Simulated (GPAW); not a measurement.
# MoIr (P-6m2) in GPAW: notebook

Aim: see how the results for MoIr move with the level of theory and the settings. Levels: LDA, AM05, PBE. Tasks: optical spectrum.

Program: GPAW 26.7.0. These are calculated values, not measurements. Logs are shortened: lines on timing, memory, paths and dates and some standing lists are left out, and cuts for length are marked. The log counts tension as positive stress, the text compression.

## Step 1: Starting point

It takes space group P-6m2 (No. 187, hexagonal). Conventional cell: a = 2.792 Å, b = 2.792 Å, c = 4.470 Å, α = 90.00°, β = 90.00°, γ = 120.00°. Around Ir (site symmetry -6m2) lie 6 Mo at 2.76 Å and 6 Ir at 2.79 Å. Mo (site symmetry -6m2) has 6 Ir at 2.76 Å and 6 Mo at 2.79 Å as nearest neighbours.

The cell comes from a database or a generator and needn't be the stable form of this composition.

## Step 2: Optical spectrum, LDA

run.py reads:

```python
from ase.dft.bandgap import bandgap
from ase.io import read, write
from gpaw import GPAW, PW
from gpaw.response.df import DielectricFunction

atoms = read('POSCAR')

calc = GPAW(mode=PW(500),
            xc='LDA',
            kpts={'size': (9, 9, 5), 'gamma': True},
            occupations={'name': 'fermi-dirac', 'width': 0.05},
            nbands=28,
            convergence={'density': 1e-06},
            maxiter=150,
            txt='gpaw.txt')
atoms.calc = calc
energy = atoms.get_potential_energy()
calc.write('gs.gpw')
write('result.traj', atoms)
print(f'Energy: {energy:.6f} eV')
print('Fermi level:', round(calc.get_fermi_level(), 4), 'eV')
print(f'Gap: {bandgap(calc)[0]:.4f} eV, direct: {bandgap(calc, direct=True)[0]:.4f} eV')

dense = calc.fixed_density(kpts={'size': (21, 21, 12), 'gamma': True},
                           nbands=41, convergence={'bands': 35, 'eigenstates': 1e-7},
                           update_fermi_level=True, txt='dense.txt')
dense.write('dense.gpw', mode='all')

df = DielectricFunction('dense.gpw', frequencies={'type': 'nonlinear', 'domega0': 0.05, 'omega2': 10},
                        eta=0.1, ecut=50, nbands=35, rate='eta', txt='df.txt')
for direction in ['x', 'z']:
    df.get_dielectric_function(xc='RPA', direction=direction, filename=f'df_{direction}.csv')
```

POSCAR reads:

```
MoIr
1.0
    2.7920529001      0.0000000000      0.0000000000
   -1.3960264500      2.4179887402      0.0000000000
    0.0000000000      0.0000000000      4.4699250000
Ir Mo
1 1
Direct
    0.3333333333      0.6666666667      0.5000000000
    0.0000000000      0.0000000000      0.0000000000
```

Potentials or basis: the program's PAW data sets (release 1.2.1) made for this functional, pw.

Run with:

```
OMP_NUM_THREADS=1 python run.py
```

gpaw.txt:

```text
__  _  _
 | _ |_)|_||  |
 |__||  | ||/\| - 26.7.0

Input parameters:
  mode=PW(ecut=500.0),
  convergence={'density': 1e-06},
  kpts=MonkhorstPack(size=(9, 9, 5), gamma=True),
  maxiter=150,
  nbands=28,
  occupations=Occupations(name='fermi-dirac', width=0.05),
  xc=XC(name='LDA')

Diagonalizing LCAO Hamiltonian
Converting LCAO to pw mode

        Ir

       Mo

Atoms  # Å, Bohr magnetons
|   | symbol |         x |        y |        z |    initial magnetic moments |
|---|--------|-----------|----------|----------|-----------------------------|
| 0 |     Ir | -0.000000 | 1.611992 | 2.234962 | ( 0.0000,  0.0000,  0.0000) |
| 1 |     Mo |  0.000000 | 0.000000 | 0.000000 | ( 0.0000,  0.0000,  0.0000) |

Unit cell  # Å
| periodic |         x |        y |        z |  lengths |     angles |
|----------|-----------|----------|----------|----------|------------|
|      yes |  2.792053 | 0.000000 | 0.000000 | 2.792053 |  90.000000 |
|      yes | -1.396026 | 2.417989 | 0.000000 | 2.792053 |  90.000000 |
|      yes |  0.000000 | 0.000000 | 4.469925 | 4.469925 | 120.000000 |

Number of symmetries: 12
Symmetry operations  # r_c * U_cc + t_c -> r_c
|    | kind |            matrix            |
|----|------|------------------------------|
|  0 |  σ   |  1, 1, 0,  0,-1, 0,  0, 0, 1 |
|  1 |  C2  |  1, 1, 0,  0,-1, 0,  0, 0,-1 |
|  2 |  E   |  1, 0, 0,  0, 1, 0,  0, 0, 1 |
|  3 |  σ   |  1, 0, 0,  0, 1, 0,  0, 0,-1 |
|  4 |  C3  |  0, 1, 0, -1,-1, 0,  0, 0, 1 |
|  5 |  S3  |  0, 1, 0, -1,-1, 0,  0, 0,-1 |
|  6 |  σ   |  0,-1, 0, -1, 0, 0,  0, 0, 1 |
|  7 |  C2  |  0,-1, 0, -1, 0, 0,  0, 0,-1 |
|  8 |  σ   | -1, 0, 0,  1, 1, 0,  0, 0, 1 |
|  9 |  C2  | -1, 0, 0,  1, 1, 0,  0, 0,-1 |
| 10 |  C3  | -1,-1, 0,  1, 0, 0,  0, 0, 1 |
| 11 |  S3  | -1,-1, 0,  1, 0, 0,  0, 0,-1 |

BZ-sampling:
  Number of BZ points: 405
  Number of IBZ points: 36

  Monkhorst-Pack size: [9, 9, 5]
  Monkhorst-Pack shift: [0, 0, 0]

K-points  # in reciprocal-cell coordinates
|     |                                coordinates |     weight |
|-----|--------------------------------------------|------------|
|   0 | (  0.00000000,   0.00000000,   0.00000000) | 0.00246914 |
|   1 | (  0.00000000,   0.00000000,   0.20000000) | 0.00493827 |
|   2 | (  0.00000000,   0.00000000,   0.40000000) | 0.00493827 |
|   3 | (  0.11111111,   0.00000000,   0.00000000) | 0.01481481 |
|   4 | (  0.11111111,   0.00000000,   0.20000000) | 0.02962963 |
|   5 | (  0.11111111,   0.00000000,   0.40000000) | 0.02962963 |
|   6 | (  0.22222222,  -0.11111111,   0.00000000) | 0.01481481 |
|   7 | (  0.22222222,  -0.11111111,   0.20000000) | 0.02962963 |
|   8 | (  0.22222222,  -0.11111111,   0.40000000) | 0.02962963 |
|   9 | (  0.22222222,   0.00000000,   0.00000000) | 0.01481481 |
| ... |                                            |            |
|  35 | (  0.44444444,   0.44444444,   0.40000000) | 0.02962963 |

Plane wave coefficients: 777
Cutoff: 500.0 eV

Spin-components: 1 (collinear spins)
Bands:           28
Projectors:      12
Spin-degeneracy: 2
Datatype:        complex128

Parallelization:
  kpt:    1
  domain: 1
  band:   1

Density:
  Valence electrons: 29.0
  Components: 1
  Grid points: [15 15 24]
  Charge: 0.0  # |e|

Potential:
  Grid points: [15 15 24]

species:
  Ir:
    name:    Iridium
    Z:       77.0
    valence: 15
    core:    62
    charge:  0.0  # [|e|]
    compensation charges:
      type: gauss
      rc: 0.40  # [Å]
      lmax: 2
    cutoffs:
      filter: 2.40  # [Å]
      core: 2.36  # [Å]
    projectors
    | kind |    occ | energy [eV] | rcut [Å] |
    |------|--------|-------------|----------|
    |   6s |  2.000 |      -6.559 |    1.296 |
    |   5p |  6.000 |     -54.966 |    1.328 |
    |   6p |  0.000 |      -1.355 |    1.328 |
    |   5d |  7.000 |      -7.377 |    1.286 |
    |    s |        |      20.652 |    1.296 |
    |    d |        |      19.835 |    1.286 |

    Using partial waves for Ir as LCAO basis

  Mo:
    name:    Molybdenum
    Z:       42.0
    valence: 14
    core:    28
    charge:  0.0  # [|e|]
    compensation charges:
      type: gauss
      rc: 0.38  # [Å]
      lmax: 2
    cutoffs:
      filter: 2.16  # [Å]
      core: 1.42  # [Å]
    projectors
    | kind |    occ | energy [eV] | rcut [Å] |
    |------|--------|-------------|----------|
    |   4s |  2.000 |     -64.384 |    1.238 |
    |   5s |  1.000 |      -4.319 |    1.238 |
    |   4p |  6.000 |     -38.595 |    1.296 |
    |   5p |  0.000 |      -1.161 |    1.296 |
    |   4d |  5.000 |      -3.933 |    1.296 |
    |    d |        |      23.278 |    1.296 |

    Using partial waves for Mo as LCAO basis

Reference energy: -594232.050999  # eV

eigensolver:
  PPCG
  Converge bands: occupied
  niter=2

density mixing:
  MSR1-Mixer
  Pratt-step length: 0.05
  Maximum mixing coefficient: 0.75
  Old densities: 10
  SVD Regularization: 0.005
  Good broyden scale: 1.0
  Trust region scale: 1.0
  Backstep threshold: 4.0
  History deletion threshold: 6.0
  Fourier metric: weight=20.0, sigma=0.015

occupation numbers:
  Fermi-Dirac:
    width: 0.0500  # eV

poisson solver:
  ecut: 4000.0  # eV

xc functional:
  name: None

convergence criteria:
- Maximum integral of absolute [dens]ity change: 1e-06 electrons / valence electron
- Maximum [total energy] change in last 3 cyles: 0.0005 eV / valence electron
- Maximum integral of absolute [eigenst]ate change: 4e-08 eV^2 / valence electron
maximum number of iterations: 150

SCF iterations
|iter     | |      energy | eigst |  dens |
|---------|-|-------------|-------|-------|
|iter:   1| |  -25.129188 | +0.24 |       |
|iter:   2| |  -24.731522 | -2.35 | -1.14 |
|iter:   3| |  -23.902454 | -1.89 | -1.19 |
|iter:   4| |  -23.743938 | -2.40 | -1.53 |
|iter:   5| |  -23.747017 | -3.84 | -2.11 |
|iter:   6| |  -23.748350c| -3.65 | -2.27 |
|iter:   7| |  -23.748388c| -5.75 | -3.33 |
|iter:   8| |  -23.748384c| -6.36 | -3.60 |
|iter:   9| |  -23.748380c| -8.10c| -4.15 |
|iter:  10| |  -23.748380c| -8.47c| -5.06 |
|iter:  11| |  -23.748380c| -9.05c| -5.45 |
|iter:  12| |  -23.748380c| -9.77c| -6.50c|

Converged in 12 steps
Energy contributions relative to reference atoms: (reference = -594232.050999)

Energy contributions:
  Kinetic:         -17.357630
  Coulomb:          10.973916
  Zero:             -0.464042
  External:          0.000000
  Xc:              -16.891977
  Entropy:          -0.017295
  Spinorbit:         0.000000
  ----------------------------
  Free energy:     -23.757028
  Extrapolated:    -23.748380

dipole moment: (-8.808647, -7.004435, -16.762450)  # |e|*Ang

Fermi level: 13.363
Eigenvalues  # (at kpt = [0.000, 0.000, 0.000])
| band index |      eig [eV] | occ [0-2] |
|------------|---------------|-----------|
|          0 |       -47.521 |     2.000 |
|        ... |               |           |
|          8 |         7.312 |     2.000 |
|          9 |        10.376 |     2.000 |
|         10 |        10.376 |     2.000 |
|         11 |        11.371 |     2.000 |
|         12 |        12.060 |     2.000 |
|         13 |        12.060 |     2.000 |
[... 8 lines left out ...]
|         22 |        30.430 |     0.000 |
|         23 |        34.684 |     0.000 |
|        ... |               |           |
|         27 |        36.279 |     0.000 |

No gap
No difference between direct/indirect transitions
# Writing to gs.gpw (mode='')
```

Run time: 5.2 min. Hardware: 1 thread of Arm Neoverse V1, shared host; peak memory 0.55 GiB.

What came out:

| Item | Value |
| --- | --- |
| Free energy | -23.7570 eV |
| Band gap on the k mesh | none (metal or under the smearing width) |

Dielectric function (mean over the directions given):
| energy (eV) | real part | imaginary part |
| --- | --- | --- |
| 0.51 | -117.39 | 91.16 |
| 1.43 | 15.04 | 30.57 |
| 2.42 | -8.20 | 29.05 |
| 3.43 | -4.23 | 21.67 |
| 4.44 | -7.42 | 12.98 |
| 5.31 | -5.47 | 10.32 |
| 6.31 | -6.35 | 5.95 |
| 7.29 | -3.91 | 3.59 |
| 8.25 | -2.55 | 2.89 |
| 9.27 | -1.34 | 2.75 |
| 10.16 | -1.30 | 2.62 |
| 11.20 | -0.83 | 1.96 |
| 12.19 | -0.47 | 1.93 |
| 13.24 | -0.26 | 1.66 |
| 14.22 | 0.03 | 1.62 |
| 15.13 | 0.33 | 1.91 |
| 16.21 | 0.26 | 2.19 |
| 17.36 | -0.57 | 2.36 |
| 18.58 | -0.99 | 1.92 |
| 19.87 | -0.77 | 1.08 |

Caveat: the intraband term hangs on this k mesh; the long-wavelength limit can be off by several per cent where d states take part; independent-particle spectra lack excitons. The run has no spin-orbit coupling, so splittings on Ir are missing.

## Step 3: Optical spectrum, AM05

Edit run.py of step 2 so:

```diff
@@ -2,4 +2,6 @@
 from ase.io import read, write
-from gpaw import GPAW, PW
+from gpaw import GPAW, PW, setup_paths
 from gpaw.response.df import DielectricFunction
+
+setup_paths.insert(0, '.')
 
@@ -8,3 +10,3 @@
 calc = GPAW(mode=PW(500),
-            xc='LDA',
+            xc='AM05',
             kpts={'size': (9, 9, 5), 'gamma': True},
```

POSCAR is that of step 2.

Potentials or basis: PAW data sets generated in the run's folder for this functional, pw.

Run with:

```
gpaw-setup -f AM05 Ir Mo
OMP_NUM_THREADS=1 python run.py
```

gpaw.txt:

```text
__  _  _
 | _ |_)|_||  |
 |__||  | ||/\| - 26.7.0

Input parameters:
  mode=PW(ecut=500.0),
  convergence={'density': 1e-06},
  kpts=MonkhorstPack(size=(9, 9, 5), gamma=True),
  maxiter=150,
  nbands=28,
  occupations=Occupations(name='fermi-dirac', width=0.05),
  xc=XC(name='AM05')

Diagonalizing LCAO Hamiltonian
Converting LCAO to pw mode

        Ir

       Mo

Atoms  # Å, Bohr magnetons
|   | symbol |         x |        y |        z |    initial magnetic moments |
|---|--------|-----------|----------|----------|-----------------------------|
| 0 |     Ir | -0.000000 | 1.611992 | 2.234962 | ( 0.0000,  0.0000,  0.0000) |
| 1 |     Mo |  0.000000 | 0.000000 | 0.000000 | ( 0.0000,  0.0000,  0.0000) |

Unit cell  # Å
| periodic |         x |        y |        z |  lengths |     angles |
|----------|-----------|----------|----------|----------|------------|
|      yes |  2.792053 | 0.000000 | 0.000000 | 2.792053 |  90.000000 |
|      yes | -1.396026 | 2.417989 | 0.000000 | 2.792053 |  90.000000 |
|      yes |  0.000000 | 0.000000 | 4.469925 | 4.469925 | 120.000000 |

Number of symmetries: 12
Symmetry operations  # r_c * U_cc + t_c -> r_c
|    | kind |            matrix            |
|----|------|------------------------------|
|  0 |  σ   |  1, 1, 0,  0,-1, 0,  0, 0, 1 |
|  1 |  C2  |  1, 1, 0,  0,-1, 0,  0, 0,-1 |
|  2 |  E   |  1, 0, 0,  0, 1, 0,  0, 0, 1 |
|  3 |  σ   |  1, 0, 0,  0, 1, 0,  0, 0,-1 |
|  4 |  C3  |  0, 1, 0, -1,-1, 0,  0, 0, 1 |
[... 115 lines left out ...]
  Maximum mixing coefficient: 0.75
  Old densities: 10
  SVD Regularization: 0.005
  Good broyden scale: 1.0
  Trust region scale: 1.0
  Backstep threshold: 4.0
  History deletion threshold: 6.0
  Fourier metric: weight=20.0, sigma=0.015

occupation numbers:
  Fermi-Dirac:
    width: 0.0500  # eV

poisson solver:
  ecut: 4000.0  # eV

xc functional:
  name: AM05 with 2 nearest neighbor stencil

convergence criteria:
- Maximum integral of absolute [dens]ity change: 1e-06 electrons / valence electron
- Maximum [total energy] change in last 3 cyles: 0.0005 eV / valence electron
- Maximum integral of absolute [eigenst]ate change: 4e-08 eV^2 / valence electron
maximum number of iterations: 150

SCF iterations
|iter     | |      energy | eigst |  dens |
|---------|-|-------------|-------|-------|
|iter:   1| |  -23.643303 | +0.26 |       |
|iter:   2| |  -23.254912 | -2.33 | -1.13 |
|iter:   3| |  -22.451135 | -1.84 | -1.18 |
|iter:   4| |  -22.285775 | -2.31 | -1.50 |
|iter:   5| |  -22.290744 | -3.72 | -2.08 |
|iter:   6| |  -22.294117c| -3.42 | -2.26 |
|iter:   7| |  -22.294181c| -5.64 | -3.36 |
|iter:   8| |  -22.294175c| -6.02 | -3.56 |
|iter:   9| |  -22.294170c| -7.95c| -4.10 |
|iter:  10| |  -22.294170c| -7.95c| -4.98 |
|iter:  11| |  -22.294170c| -8.54c| -5.37 |
|iter:  12| |  -22.294170c| -9.10c| -6.45c|

Converged in 12 steps
Energy contributions relative to reference atoms: (reference = -594247.891736)

Energy contributions:
  Kinetic:         -19.232616
  Coulomb:          12.506111
  Zero:             -0.486504
  External:          0.000000
  Xc:              -15.072580
  Entropy:          -0.017164
  Spinorbit:         0.000000
  ----------------------------
  Free energy:     -22.302752
  Extrapolated:    -22.294170

dipole moment: (-8.820380, -6.995295, -16.759169)  # |e|*Ang

Fermi level: 13.500
Eigenvalues  # (at kpt = [0.000, 0.000, 0.000])
| band index |      eig [eV] | occ [0-2] |
|------------|---------------|-----------|
|          0 |       -47.419 |     2.000 |
|        ... |               |           |
|          8 |         7.447 |     2.000 |
|          9 |        10.530 |     2.000 |
|         10 |        10.530 |     2.000 |
|         11 |        11.526 |     2.000 |
|         12 |        12.212 |     2.000 |
|         13 |        12.212 |     2.000 |
[... 8 lines left out ...]
|         22 |        30.506 |     0.000 |
|         23 |        34.889 |     0.000 |
|        ... |               |           |
|         27 |        36.276 |     0.000 |

No gap
No difference between direct/indirect transitions
# Writing to gs.gpw (mode='')
```

stdout:

```text
Energy: -22.294170 eV
Fermi level: 13.4999 eV
Gap: 0.0000 eV, direct: 0.0000 eV
```

df.txt:

```text
NonLinearFrequencyDescriptor(from 0.000 to 97.483 eV, 388 points)
NonLinearFrequencyDescriptor(from 0.000 to 97.483 eV, 388 points)

Calculating chi0 body with:
    Ground state adapter containing:
    Number of spins: 1
    Number of kpoints: 5292
    Number of irreducible kpoints: 336
    Number of completely occupied states: 12
    Number of partially occupied states: 17

    Linear response parametrization:
    q_c: [0.0, 0.0, 0.0]
[... 42 lines left out ...]
    Ground state adapter containing:
    Number of spins: 1
    Number of kpoints: 5292
    Number of irreducible kpoints: 336
    Number of completely occupied states: 12
    Number of partially occupied states: 17

Symmetries of q_c:
    Direct symmetries (Uq -> q): 12
    Indirect symmetries (TUq -> q): 12
In total 24 allowed symmetries.

Integral kind: intraband
Plasma frequency:
[[7.09-0.j 0.  +0.j 0.  +0.j]
 [0.  +0.j 7.09-0.j 0.  +0.j]
 [0.  +0.j 0.  +0.j 5.06-0.j]]

Finished calculating chi0
```

Run time: 5.3 min. Hardware: 1 thread of Arm Neoverse V1, shared host; peak memory 0.55 GiB.

What came out:

```yaml
Free_energy: -22.3028 eV
Band_gap_on_the_k_mesh: none (metal or under the smearing width)
```

Dielectric function (mean over the directions given):
```
energy (eV)  real part  imaginary part
       0.51    -111.97           88.34
       1.43      16.13           29.70
       2.42      -7.84           28.93
       3.43      -3.82           21.61
       4.44      -7.25           12.87
       5.31      -5.28           10.23
       6.31      -6.32            5.99
       7.29      -3.86            3.57
       8.25      -2.50            2.83
       9.27      -1.22            2.74
      10.16      -1.23            2.65
      11.20      -0.81            1.97
      12.19      -0.39            1.96
      13.24      -0.21            1.66
      14.22       0.10            1.67
      15.13       0.30            2.04
      16.21       0.35            2.29
      17.36      -0.64            2.27
      18.58      -1.07            1.82
      19.87      -0.77            1.07
```

Caveat: the intraband term hangs on this k mesh; the long-wavelength limit can be off by several per cent where d states take part; independent-particle spectra lack excitons. Spin-orbit coupling is left out, which matters for the levels of Ir.

(Part 1 of 2 ends here.)
